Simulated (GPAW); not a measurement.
ZrS: relaxation of cell and atoms with PBEsol

The system is ZrS.

```
Zr S
1.0
     0.00000    2.62500    2.62500
     2.62500    0.00000    2.62500
     2.62500    2.62500    0.00000
Zr S
1 1
Direct
  0.00000 0.00000 0.00000
  0.50000 0.50000 0.50000
```

```
Program             : GPAW 26.7.0
Task                : relaxation of cell and atoms
Functional          : PBEsol
Potentials or basis : PAW data sets generated in the run's folder for this functional
Cutoff              : 600 eV
Basis               : pw
k mesh              : 9 × 9 × 9
Occupations         : fermi-dirac, width 0.05 eV
Spin                : no spin polarisation
Target pressure     : 2 GPa
Maxiter             : 150
Optimizer           : BFGS
Fmax                : 0.05 eV/Å
Max steps           : 60
Target pressure     : 2 GPa
Convergence         : density=1e-05 forces=0.0001
```

- Relaxed volume: 16.94 Å³/atom
- Relaxed cell: a = 3.632 Å, b = 3.632 Å, c = 3.632 Å, α = 60.00°, β = 60.00°, γ = 60.00°
- Space group after relaxing (to 0.05 Å): Fm-3m (No. 225)
- Energy change on relaxing (the enthalpy is what falls): -19.4 meV/atom
- Ionic steps: 4
- Pressure after relaxing: 2.0 GPa
- Band gap on the k mesh: none (metal or under the smearing width)

Step by step:
```
step  energy change (eV)  largest force (eV/Å)  pressure (GPa)  volume (Å³)
   1              0.0000                0.0000           -7.02        36.18
   2             -0.0273                0.0000           -4.33        35.40
   3             -0.0368                0.0000            2.60        33.74
   4             -0.0388                0.0000            1.97        33.88
```

Final structure:
```
Zr S
1.0
     0.00000    2.56816    2.56816
     2.56816    0.00000    2.56816
     2.56816    2.56816    0.00000
Zr S
1 1
Direct
  0.00000 0.00000 0.00000
  0.50000 0.50000 0.50000
```

Levels at points of the mesh, in eV from the Fermi level:
| k point | band 5 | band 6 | band 7 | band 8 | band 9 | band 10 | band 11 | band 12 | band 13 | band 14 |
| --- | --- | --- | --- | --- | --- | --- | --- | --- | --- | --- |
| (0.00, 0.00, 0.00) | -16.05 | -3.44 | -3.44 | -3.44 | -1.44 | -1.44 | -1.44 | -0.69 | -0.69 | 2.43 |

Wall time 56 s on 1 thread of Arm Neoverse V2 (shared host), peak memory 0.19 GiB.

Caveat: the real-space grid changes only in steps as the cell moves.
